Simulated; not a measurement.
Bands of SrCu2O3

```yaml
crystal:
  lattice:
    - [1.96565, -5.78145, 0.00000]
    - [1.96565, 5.78145, 0.00000]
    - [0.00000, 0.00000, 3.49260]
  atoms:
    - { symbol: Sr, position: [0.00000, 0.00000, 0.50000] }
    - { symbol: Cu, position: [0.66580, 0.33420, 0.00000] }
    - { symbol: Cu, position: [0.33420, 0.66580, 0.00000] }
    - { symbol: O, position: [0.50000, 0.50000, 0.00000] }
    - { symbol: O, position: [0.83010, 0.16990, 0.00000] }
    - { symbol: O, position: [0.16990, 0.83010, 0.00000] }
```

Atoms are numbered in the order listed.

The cell is COD entry 4124613, as deposited and not checked against the literature; nothing was relaxed.

Level of theory: DFT, PBE, all-electron LAPW, scalar-relativistic.

Settings: a Γ-centred 8×8×8 k mesh, Fermi–Dirac smearing of 0.05 eV, basis error target 0.5 meV/atom, no spin polarisation.

Points in fractions of the reciprocal vectors of this cell: Γ (0, 0, 0), Y (-0.5, 0.5, 0), C0 (-0.279, 0.721, 0), Σ0 (0.279, 0.279, 0), Z (0, 0, 0.5), A0 (0.279, 0.279, 0.5), E0 (-0.279, 0.721, 0.5), T (-0.5, 0.5, 0.5). The path joins them by straight lines in the order Γ–Y–C0–Σ0–Γ–Z–A0–E0–T; legs that retrace an earlier one aren't tabulated. Energies are in eV from the Fermi level.

(1) Metal or insulator at this level of theory?

(2) Tabulate bands 41 to 48, counted from the lowest band of the run, along the path.

Results:

(1) No gap opens: metallic or semimetallic.

(2) 
```
k (1/Å)  point  band 41  band 42  band 43  band 44  band 45  band 46  band 47  band 48
   0.00      Γ    -2.26    -1.73    -1.55    -1.20    -0.96    -0.95     1.81     4.26
   0.14           -2.18    -1.57    -1.53    -1.18    -0.99    -0.99     1.95     4.08
   0.27           -2.05    -1.55    -1.40    -1.13    -1.06    -1.04     2.22     3.86
   0.41           -1.97    -1.73    -1.33    -1.13    -1.08    -1.03     2.35     3.89
   0.54      Y    -1.95    -1.95    -1.32    -1.15    -1.06    -1.01     2.35     3.99
   0.72           -1.92    -1.79    -1.49    -1.01    -0.74    -0.54     2.54     4.04
   0.90           -1.65    -1.60    -1.57    -0.94    -0.24     0.44     3.10     4.24
   1.07           -1.71    -1.56    -1.22    -0.79     0.15     1.17     3.97     4.60
   1.25     C0    -1.66    -1.60    -0.98    -0.67     0.30     1.45     4.92     4.94
   1.39           -1.62    -1.61    -0.90    -0.70     0.31     1.43     4.89     5.07
   1.54           -1.64    -1.59    -0.79    -0.78     0.32     1.41     4.85     5.08
   1.68           -1.62    -1.61    -0.90    -0.70     0.31     1.43     4.89     5.07
   1.82     Σ0    -1.66    -1.60    -0.98    -0.67     0.30     1.45     4.92     4.94
   2.05           -1.66    -1.58    -0.91    -0.70     0.16     1.21     4.20     5.09
   2.27           -1.79    -1.48    -1.12    -0.85    -0.29     0.48     3.07     5.23
   2.49           -2.06    -1.42    -1.31    -1.03    -0.94    -0.46     2.17     4.56
   2.72      Γ    -2.26    -1.73    -1.55    -1.20    -0.96    -0.95     1.81     4.26
   2.94           -2.27    -1.70    -1.57    -1.26    -1.06    -0.94     2.10     4.65
   3.17           -2.25    -1.61    -1.60    -1.38    -1.26    -0.88     2.78     5.18
   3.39           -2.14    -1.65    -1.49    -1.47    -1.42    -0.80     3.64     4.85
   3.62      Z    -2.08    -1.67    -1.51    -1.47    -1.44    -0.75     4.21     4.71
   3.84           -1.89    -1.52    -1.48    -1.40    -0.85    -0.36     3.84     4.19
   4.06           -1.69    -1.36    -1.20    -1.19    -0.12     0.45     2.75     4.11
   4.28           -1.55    -1.25    -1.00    -0.99     0.34     1.13     2.12     4.00
   4.51     A0    -1.54    -1.23    -1.21    -0.97     0.46     1.38     2.17     4.03
   4.65           -1.55    -1.22    -1.20    -0.87     0.36     1.44     2.08     4.01
   4.79           -1.56    -1.22    -1.22    -0.80     0.26     1.49     2.03     4.01
   4.94           -1.55    -1.22    -1.20    -0.87     0.36     1.44     2.08     4.01
   5.08     E0    -1.54    -1.23    -1.21    -0.97     0.46     1.38     2.17     4.03
   5.26           -1.61    -1.56    -1.28    -1.13     0.26     1.16     2.60     4.23
   5.43           -1.92    -1.70    -1.35    -1.33    -0.19     0.56     3.20     4.46
   5.61           -2.06    -1.81    -1.45    -1.37    -0.72    -0.22     3.82     4.60
   5.79      T    -2.07    -1.93    -1.48    -1.33    -1.02    -0.62     4.12     4.64
```

Time and hardware: the run behind this (6 atoms in its input) needed 2.1 min (wall time) on 2 threads (processor not recorded). The program was a development build.
